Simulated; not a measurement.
Method: DFT PBE, scalar-relativistic, plane waves, PAW. Settings: cutoff 420 eV, Γ-centred meshes spaced at most about 0.3 Å⁻¹, and about 0.25 Å⁻¹ or finer for metals (2π included), Gaussian smearing. No spin polarisation.

Each guess is relaxed in cell and atoms at zero pressure, on a coarse mesh first where it starts far from rest and then on a converged one. The steps can't lower the symmetry of the start, but it can rise. Energies are static (0 K, no zero-point motion).

Two unrelaxed guesses for Ca3GeN:

A.

```
CELL_PARAMETERS angstrom
4.88087 0.00000 0.00000
0.00000 4.88087 0.00000
0.00000 0.00000 5.05504
ATOMIC_POSITIONS crystal
Ca 0.00000 0.00000 0.57936
Ca 0.00000 0.50000 0.82326
Ca 0.50000 0.00000 0.82326
Ge 0.00000 0.00000 0.03602
N 0.50000 0.50000 0.23270
```

B.

```
CELL_PARAMETERS angstrom
5.45261 0.00000 0.00000
-2.72630 4.72210 0.00000
0.00000 0.00000 3.78474
ATOMIC_POSITIONS crystal
Ca 0.50000 0.00000 0.11830
Ca 0.00000 0.50000 0.11830
Ca 0.50000 0.50000 0.11830
Ge 0.00000 0.00000 0.49354
N 0.00000 0.00000 0.88312
```

Problem. Do they relax into the same structure? If not, which is lower?

Solution. No. A ends lower, by 0.32 eV/atom. A: P4mm at 24.1 Å³/atom → P4mm at 30.5 Å³/atom; B: P6mm at 19.5 Å³/atom → P6/mmm at 27.2 Å³/atom. The shortest distance is 2.43 Å (Ca–N) in the end of A and 1.90 Å (Ge–N) in the end of B. End of A. Conventional cell: a = 4.472 Å, c = 7.622 Å. Ca on a site of symmetry 4mm is surrounded by 1 Ge at 2.74 Å; Ge has 1 Ca at 2.74 Å and 4 Ca at 2.99 Å; N has 4 Ca at 2.43 Å; 1 more site not described. End of B. Conventional cell: a = 6.426 Å, c = 3.804 Å. Ca is surrounded by 4 Ca at 3.21 Å, 2 N at 3.21 Å, 4 Ge at 3.73 Å and 2 Ca at 3.80 Å; around Ge lie 2 N at 1.90 Å and 12 Ca at 3.73 Å; N has 2 Ge at 1.90 Å and 6 Ca at 3.21 Å.

Ends held by symmetry can be saddle points. Neither end is the lowest form computed: that has the antiperovskite type, space group Pm-3m (No. 221), is reached from a cell as deposited in COD and lies 0.78 eV/atom below the better end. Even the lowest of the cells shown lies +0.05 eV/atom against the elements. A magnetic state wasn't ruled out in cells without spin, among them P4mm, P6/mmm. Some types were kept out of the candidates beforehand, so the set may lack a known form.
